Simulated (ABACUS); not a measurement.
PtS:

```xyz
4
Lattice="3.4945 0.0000 0.0000 0.0000 3.4945 0.0000 0.0000 0.0000 6.1163" Properties=species:S:1:pos:R:3 pbc="T T T"
Pt    0.0000    1.7472    0.0000
Pt    1.7472    0.0000    3.0581
S     0.0000    0.0000    1.5291
S     0.0000    0.0000    4.5872
```

The cell comes from a database or a generator and needn't be the stable form of this composition.

| Item | Value |
| --- | --- |
| Program | ABACUS 3.10.1 |
| Task | relaxation of cell and atoms |
| Functional | BLYP |
| Potentials or basis | PseudoDojo NC SR 0.4.1 PBE standard |
| Cutoff | 1361 eV |
| Density cutoff | 5442 eV |
| Basis | DZP LCAO (the cutoffs set its grid) |
| k mesh | 6 × 6 × 4 |
| Occupations | fermi-dirac, width 0.05 eV |
| Spin | no spin polarisation |

At the start: pressure 13.9 GPa; volume 18.67 Å³/atom.

Question: Where does the relaxation end?

Answer: Over 6 steps the energy falls by 74.5 meV/atom and the volume is 20.57 Å³/atom (+10.2 %); space group P4_2/mmc (No. 131, to 0.05 Å).

The path:
```csv
step,energy change (eV),largest force (eV/Å),pressure (GPa),volume (Å³)
1,0.0000,0.0000,13.85,74.69
2,0.1594,0.0000,-10.57,94.27
3,-0.2976,0.0000,-0.35,82.54
4,-0.2976,0.0000,-0.35,82.54
5,-0.2977,0.0000,0.31,82.05
6,-0.2979,0.0000,0.00,82.29
```

Final structure:
```
Pt S
1.0
     3.60915    0.00000    0.00000
     0.00000    3.60915    0.00000
     0.00000    0.00000    6.31702
Pt S
2 2
Direct
  0.00000 0.50000 0.00000
  0.50000 0.00000 0.50000
  0.00000 0.00000 0.25000
  0.00000 0.00000 0.75000
```

Caveat: the atomic orbitals were generated for these runs and aren't a published set; the shape was held while the volume relaxed; the potentials were made for another functional, which shifts forces and pressure; the basis of atomic orbitals isn't converged, which shifts pressures, moduli and gaps.

Time and hardware: the BLYP cell relaxation behind this (4 atoms in its input) needed 25 s on 4 MPI ranks of Intel Xeon 6975P-C (Granite Rapids). Command: `OMP_NUM_THREADS=1 mpirun -np 4 abacus > log`. The host was shared with other jobs.
